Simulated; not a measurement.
A relaxation computed with an electronic-structure code, from input to last step.

```yaml
crystal:
  lattice:
    - [-5.5051169544, 5.5051169544, -5.5051169544]
    - [5.5051169544, -5.5051169544, -5.5051169544]
    - [-5.5051169544, -5.5051169544, 5.5051169544]
  atoms:
    - { symbol: Ga, position: [0.4983810816, 0.2124088631, 0.2489627182] }
    - { symbol: Ga, position: [0.2454060947, 0.2475362681, 0.4959775166] }
    - { symbol: Ga, position: [0.0021999231, 0.2555653553, 0.751451586] }
    - { symbol: Ga, position: [0.7156804056, 0.0012785942, 0.2459887767] }
    - { symbol: Ga, position: [0.7467508892, 0.2475623175, -0.0052380709] }
    - { symbol: Ga, position: [0.4996161672, -0.0002845296, 0.4640583604] }
    - { symbol: Ga, position: [0.2533552485, 0.0008803934, 0.7480864968] }
    - { symbol: Ga, position: [-0.0020877558, 0.7534274204, 0.2493098147] }
    - { symbol: Ga, position: [0.9988246659, 1.0009196021, 1.0025557422] }
    - { symbol: Ga, position: [0.7473505901, 0.7456418119, 0.4966032556] }
    - { symbol: Ga, position: [0.5000571629, 0.7535518369, 0.7472476454] }
    - { symbol: Ga, position: [0.2527683097, 0.4983406735, 0.2493086204] }
    - { symbol: Ga, position: [0.2859792631, 0.7848104314, 0.0330667292] }
    - { symbol: Ga, position: [0.0013001548, 0.5021576394, 0.5037974572] }
    - { symbol: Ga, position: [0.7546900733, 0.5021874102, 0.7506252239] }
    - { symbol: Ga, position: [0.5000600915, 0.4983889718, 0.0021509397] }
    - { symbol: C, position: [0.5012833927, -0.0028136117, 0.2494788235] }
    - { symbol: P, position: [0.2552475187, -0.0011078324, 0.4964163049] }
    - { symbol: P, position: [-0.0002147965, -0.0012852659, 0.7492446137] }
    - { symbol: P, position: [0.7469252249, 0.7539603827, 0.2495075006] }
    - { symbol: P, position: [0.7469568572, -0.001095932, 0.0047146617] }
    - { symbol: P, position: [0.5000708714, 0.7539516103, 0.4963167131] }
    - { symbol: P, position: [0.2532086481, 0.7520352385, 0.75784084] }
    - { symbol: P, position: [0.0003502693, 0.4989878715, 0.2495295208] }
    - { symbol: P, position: [0.0083895408, 0.7520773606, 0.0027047789] }
    - { symbol: P, position: [0.7447445862, 0.4907002764, 0.4941802353] }
    - { symbol: P, position: [0.5000733381, 0.4989621323, 0.7497384343] }
    - { symbol: P, position: [0.2553955539, 0.2460179628, 0.2495035513] }
    - { symbol: P, position: [0.2532126727, 0.5070967573, 0.0026520938] }
    - { symbol: P, position: [-0.008245332, 0.2437607263, 0.49437993] }
    - { symbol: P, position: [0.7448975883, 0.2437178289, 0.7412321119] }
    - { symbol: P, position: [0.5000671319, 0.2459477537, 0.0048355589] }
  host:
    lattice:
      - [0.0, 2.7525584772, 2.7525584772]
      - [2.7525584772, 0.0, 2.7525584772]
      - [2.7525584772, 2.7525584772, 0.0]
    atoms:
      - { symbol: Ga, position: [0.0, 0.0, 0.0] }
      - { symbol: P, position: [0.75, 0.75, 0.75] }
total_charge: -1
basis:
  ecutwfc: 420
  xc_grid: 2
kpoints:
  mp_grid: { grid: [2, 2, 2], shift: [0.5, 0.5, 0.5] }
hamiltonian:
  xc: pbe
scf:
  occupations: { method: gaussian, width: 0.01 }
output:
  forces: true
  stress: false
  eigenvalues: true
  charged_corrections:
    defect_position: [0.5, 0.0, 0.25]
    epsilon: [[12.8536, 0.0, 0.0], [0.0, 12.8536, 0.0], [0.0, 0.0, 12.8536]]
  write_density: true
  write_potential: true
  elf: true
  volumetric_format: npy
relax:
  adjacent_minimum: "off"
  f_tol: 0.025
  max_steps: 45
```

```bash
dft run input.yaml --threads 4 --pin off --max-ram 8192MiB --backend cpu --events-out ev --progress --plain --runs-dir out
```

Computed with an electronic-structure code, DFT PBE, scalar-relativistic, plane waves, PAW.

The cell holds a point defect: C on a P site (c), charge −1.

Of 4 frames 3 are shown, positions in Å and forces in eV/Å; the SCF threshold varies from step to step.

```xyz
32
Lattice="-5.5051 5.5051 -5.5051 5.5051 -5.5051 -5.5051 -5.5051 -5.5051 5.5051" Properties=species:S:1:pos:R:3:forces:R:3 pbc="T T T" step=1 free_energy_over_end_meV_per_atom=1.00
Ga   -2.9449    0.2037   -2.5424   -0.0236   -0.0119   -0.1179
Ga   -2.7187   -2.7421    0.0167   -0.1199    0.0505    0.0935
Ga   -2.7420   -5.5316    2.7178   -0.0247    0.0942    0.1212
Ga   -5.2871    2.5787   -2.5927   -0.3389    0.0098    0.1718
Ga   -2.7193    2.7769   -5.5026   -0.0999    0.0582    0.0761
Ga   -5.3067    0.1973   -0.1942   -0.1737   -0.0079    0.1039
Ga   -5.5082   -2.7284    2.7187   -0.0987    0.0645    0.1052
Ga    2.7867   -5.5317   -2.7637   -0.0992    0.0920    0.0404
Ga   -5.5077   -5.5307   -5.4896   -0.1150    0.1192    0.0963
Ga   -2.7433   -2.7245   -5.4852   -0.0171    0.0510    0.0572
Ga   -2.7182   -5.5092   -2.7876   -0.1031    0.0418    0.1290
Ga   -0.0206   -2.7244   -2.7625   -0.0593    0.0349    0.0164
Ga    2.5641   -2.9282   -5.7128   -0.0020    0.0274    0.2114
Ga   -0.0162   -5.5307    0.0019   -0.0985    0.1026    0.1028
Ga   -5.5223   -2.7422   -2.7870   -0.0933    0.0622    0.1081
Ga   -0.0210   -0.0026   -5.4847   -0.0739    0.0143    0.0535
C    -4.1485    1.4017   -1.3707    0.2246   -0.1295   -0.1050
P    -4.1441   -1.3216    1.3338    0.1327   -0.0509   -0.0879
P    -4.1306   -4.1188    4.1329    0.0566   -0.0848   -0.0971
P    -1.3348   -1.4123   -6.8890    0.1184   -0.0791   -0.0610
P    -4.1441    4.0922   -4.0801    0.2044    0.0238   -0.1866
P    -1.3346   -4.1299   -4.1713    0.0694   -0.0044   -0.0704
P    -1.4259   -6.9181   -1.3620    0.1118   -0.0354   -0.1517
P     1.3714   -4.1187   -1.3752    0.0891   -0.0711   -0.0526
P     4.0792   -4.1090   -4.1716    0.0519   -0.0743   -0.1266
P    -4.1191   -1.3220   -4.0807    0.0702   -0.0035   -0.0100
P    -4.1335   -4.1213   -1.3724    0.0988   -0.0380   -0.0968
P    -1.4252   -1.3219   -1.3868    0.0620   -0.0375   -0.0213
P     1.3831   -1.4123   -4.1710    0.0146   -0.0452   -0.0785
P    -1.3343   -4.1089    1.4251    0.1094   -0.0778   -0.0978
P    -6.8396   -1.3215   -1.3619    0.0935   -0.0495   -0.1106
P    -1.4256    1.3723   -4.0803    0.0335   -0.0454   -0.0151
32
Lattice="-5.5051 5.5051 -5.5051 5.5051 -5.5051 -5.5051 -5.5051 -5.5051 5.5051" Properties=species:S:1:pos:R:3:forces:R:3 pbc="T T T" step=2 free_energy_over_end_meV_per_atom=0.15
Ga   -2.9354    0.1929   -2.5638   -0.0339    0.0140   -0.0107
Ga   -2.7248   -2.7411    0.0222   -0.0478    0.0381    0.0301
Ga   -2.7423   -5.5246    2.7237   -0.0190    0.0352    0.0454
Ga   -5.3043    2.5703   -2.5720   -0.1134    0.0164    0.0493
Ga   -2.7230    2.7816   -5.5024   -0.0548    0.0332    0.0390
Ga   -5.3135    0.2007   -0.1936   -0.0485   -0.0256    0.0454
Ga   -5.5083   -2.7217    2.7211   -0.0282    0.0326    0.0458
Ga    2.7812   -5.5244   -2.7608   -0.0561    0.0350    0.0095
Ga   -5.5104   -5.5255   -5.4812   -0.0278    0.0237    0.0348
Ga   -2.7439   -2.7223   -5.4860   -0.0195    0.0191    0.0276
Ga   -2.7240   -5.5065   -2.7805   -0.0536   -0.0016    0.0412
Ga   -0.0230   -2.7223   -2.7633   -0.0270    0.0260    0.0166
Ga    2.5652   -2.9307   -5.6999   -0.0034    0.0053    0.0672
Ga   -0.0232   -5.5256    0.0044   -0.0347    0.0296    0.0299
Ga   -5.5284   -2.7407   -2.7829   -0.0308    0.0301    0.0451
Ga   -0.0236   -0.0005   -5.4852   -0.0209    0.0096    0.0289
C    -4.1281    1.3862   -1.3769    0.0456   -0.0299   -0.0398
P    -4.1376   -1.3189    1.3292    0.0329   -0.0468   -0.0143
P    -4.1305   -4.1217    4.1295    0.0287   -0.0252   -0.0399
P    -1.3333   -1.4116   -6.8918    0.0559   -0.0516   -0.0152
P    -4.1391    4.0873   -4.0799    0.0755    0.0419   -0.0950
P    -1.3352   -4.1299   -4.1730    0.0436    0.0043   -0.0395
P    -1.4225   -6.9201   -1.3683    0.0546    0.0034   -0.0408
P     1.3725   -4.1197   -1.3762    0.0524   -0.0347   -0.0262
P     4.0816   -4.1130   -4.1731    0.0282   -0.0078   -0.0385
P    -4.1225   -1.3265   -4.0866    0.0514    0.0089   -0.0027
P    -4.1307   -4.1204   -1.3765    0.0404   -0.0208   -0.0342
P    -1.4206   -1.3250   -1.3825    0.0296   -0.0228   -0.0390
P     1.3839   -1.4097   -4.1725    0.0080   -0.0390   -0.0418
P    -1.3316   -4.1114    1.4215    0.0323   -0.0298   -0.0279
P    -6.8367   -1.3224   -1.3678    0.0313   -0.0248   -0.0348
P    -1.4193    1.3774   -4.0858    0.0091   -0.0463   -0.0155
32
Lattice="-5.5051 5.5051 -5.5051 5.5051 -5.5051 -5.5051 -5.5051 -5.5051 5.5051" Properties=species:S:1:pos:R:3:forces:R:3 pbc="T T T" step=4 free_energy_over_end_meV_per_atom=0.00
Ga   -2.9391    0.1948   -2.5667   -0.0015    0.0014    0.0008
Ga   -2.7274   -2.7373    0.0222    0.0001    0.0009    0.0002
Ga   -2.7433   -5.5222    2.7264    0.0003    0.0002    0.0001
Ga   -5.3160    2.5718   -2.5669   -0.0005   -0.0006    0.0014
Ga   -2.7273    2.7837   -5.4990   -0.0001    0.0004    0.0009
Ga   -5.3162    0.1951   -0.1899    0.0003    0.0001   -0.0002
Ga   -5.5121   -2.7213    2.7263   -0.0010    0.0002    0.0004
Ga    2.7778   -5.5222   -2.7627   -0.0002    0.0002   -0.0007
Ga   -5.5123   -5.5222   -5.4829   -0.0007    0.0001    0.0001
Ga   -2.7433   -2.7214   -5.4831    0.0005    0.0002    0.0005
Ga   -2.7273   -5.5062   -2.7787   -0.0002   -0.0004    0.0000
Ga   -0.0230   -2.7214   -2.7628   -0.0003    0.0003   -0.0003
Ga    2.5658   -2.9332   -5.6950   -0.0008   -0.0011   -0.0003
Ga   -0.0231   -5.5222    0.0062   -0.0003    0.0002    0.0007
Ga   -5.5281   -2.7373   -2.7788   -0.0003    0.0008    0.0003
Ga   -0.0231   -0.0011   -5.4831   -0.0001   -0.0005    0.0003
C    -4.1277    1.3834   -1.3783    0.0007   -0.0005   -0.0006
P    -4.1369   -1.3251    1.3303    0.0011   -0.0006    0.0001
P    -4.1279   -4.1218    4.1268    0.0005    0.0000   -0.0003
P    -1.3312   -1.4132   -6.8926    0.0002   -0.0001    0.0005
P    -4.1368    4.0920   -4.0869    0.0011    0.0005   -0.0008
P    -1.3313   -4.1308   -4.1748    0.0003    0.0006    0.0000
P    -1.4191   -6.9183   -1.3692    0.0004    0.0002   -0.0010
P     1.3773   -4.1218   -1.3783    0.0004   -0.0002   -0.0003
P     4.0859   -4.1126   -4.1747    0.0004   -0.0010   -0.0002
P    -4.1186   -1.3253   -4.0869   -0.0003    0.0000   -0.0001
P    -4.1278   -4.1218   -1.3783    0.0003   -0.0002   -0.0002
P    -1.4191   -1.3253   -1.3873    0.0001   -0.0001    0.0004
P     1.3864   -1.4131   -4.1748   -0.0004   -0.0002   -0.0001
P    -1.3313   -4.1126    1.4183    0.0000   -0.0010   -0.0005
P    -6.8363   -1.3252   -1.3692    0.0000   -0.0004   -0.0010
P    -1.4191    1.3743   -4.0869    0.0001    0.0006   -0.0001
```

The run took 2 min on 4 threads of Intel(R) Xeon(R) Processor @ 2.70GHz (shared host), peak memory 2.3 GiB.